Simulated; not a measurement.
## Ti2O under changes of volume

One of the cells (11.596 Å³/atom); the others are scaled copies at fixed shape and fractional positions:

```
Ti O
1.0
     2.91940    0.00000    0.00000
    -1.45970    2.52827    0.00000
     0.00000    0.00000    4.71300
Ti O
2 1
Direct
  0.33333 0.66667 0.72126
  0.66667 0.33333 0.27874
  0.00000 0.00000 0.00000
```

| Quantity | Value |
| --- | --- |
| Program | unnamed code |
| Functional | PBEsol |
| Potentials or basis | all-electron LAPW, scalar-relativistic |
| Cutoff | 345 eV (chosen from the basis error) |
| Basis error allowed | 0.001 eV/atom |
| k mesh | 10 × 10 × 6 |
| Occupations | fermi-dirac, width 0.05 eV |
| Spin | no spin polarisation |

| volume (Å³/atom) | energy over the lowest point (meV/atom) | pressure (GPa) | largest force (eV/Å) |
| --- | --- | --- | --- |
| 10.900 | 54.04 | 19.7 | 1.370 |
| 11.132 | 29.66 | 14.1 | 1.361 |
| 11.364 | 13.01 | 9.0 | 1.347 |
| 11.596 | 3.34 | 4.4 | 1.331 |
| 11.828 | 0.00 | 0.3 | 1.312 |
| 12.059 | ? | ? | ? |
| 12.291 | 9.76 | -6.8 | 1.267 |

Q: What does the run at 12.059 Å³/atom give?

A: Energy over the lowest point 2.32 meV/atom; pressure -3.4 GPa; largest force 1.290 eV/Å.

Worked out: A Birch-Murnaghan fit of order 3 (a polynomial in V^(-2/3)) to the other rows has its minimum at 11.84 Å³/atom with B0 = V·E''(V) = 199 GPa and B' = 4.2 at fixed shape and positions, which overstates the stiffness. It gives 2.31 meV/atom at 12.059 Å³/atom, against the run's 2.32, and -dE/dV = -3.4 GPa, against -3.4.

Energies are extrapolated to zero smearing.

Caveats: forces of over 1 eV/Å show positions far from the minimum, so gaps and moduli don't describe the material at rest.

The runs don't all hold the same shells in valence.

Run times: 7 timed runs behind this (PBEsol single point; inputs of 3 atoms) took 13 to 16 s of wall time each (median 16 s), on 2 threads of AMD EPYC 7R43 (Zen 3). Launch command: `dft run input.yaml --threads 2 --pin off --max-ram 8192MiB --backend cpu --events-out ev --progress --plain --runs-dir out`. The hosts were shared, and the program was a development build.
